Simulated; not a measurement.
Ge under changes of volume

One of the cells (19.607 Å³/atom); the others are scaled copies at fixed shape and fractional positions:

```
Ge
1.0
     1.39715   -2.60052    0.00000
     1.39715    2.60052    0.00000
     0.00000    0.00000    2.69823
Ge
1
Direct
  0.50000 0.50000 0.00000
```

This isn't the form of Ge at room conditions, which is diamond.

| Item | Value |
| --- | --- |
| Program | unnamed code |
| Functional | r2SCAN |
| Potentials or basis | all-electron LAPW, scalar-relativistic |
| Cutoff | 247 eV (chosen from the basis error) |
| Basis error allowed | 0.001 eV/atom |
| k mesh | 11 × 11 × 10 |
| Occupations | fermi-dirac, width 0.05 eV |
| Spin | no spin polarisation |

```tsv
volume (Å³/atom)	energy over the lowest point (meV/atom)	pressure (GPa)
18.431	?	?
18.823	0.00	-0.4
19.215	2.57	-1.8
19.607	8.45	-3.1
19.999	17.38	-4.2
20.391	29.05	-5.3
20.783	43.12	-6.2
```

What does the run at 18.431 Å³/atom give?

Energy over the lowest point 1.06 meV/atom; pressure 1.2 GPa.

Worked out: A Birch-Murnaghan fit of order 3 (a polynomial in V^(-2/3)) to the other rows has its minimum at 18.74 Å³/atom, just outside them, with B0 = V·E''(V) = 74 GPa and B' = 4.1 at fixed shape and positions, which overstates the stiffness. It gives 1.19 meV/atom at 18.431 Å³/atom, against the run's 1.06, and -dE/dV = 1.3 GPa, against 1.2.

Energies are extrapolated to zero smearing.

Timing: 6 timed runs behind this (r2SCAN single point) took 14 to 16 s of wall time each (median 16 s), on one thread of Arm Neoverse V2. Launch command: `dft run input.yaml --threads 1 --pin off --max-ram 3072MiB --backend cpu --events-out ev --progress --plain --runs-dir out`. The hosts were shared, so the times are rough. The program was a development build.
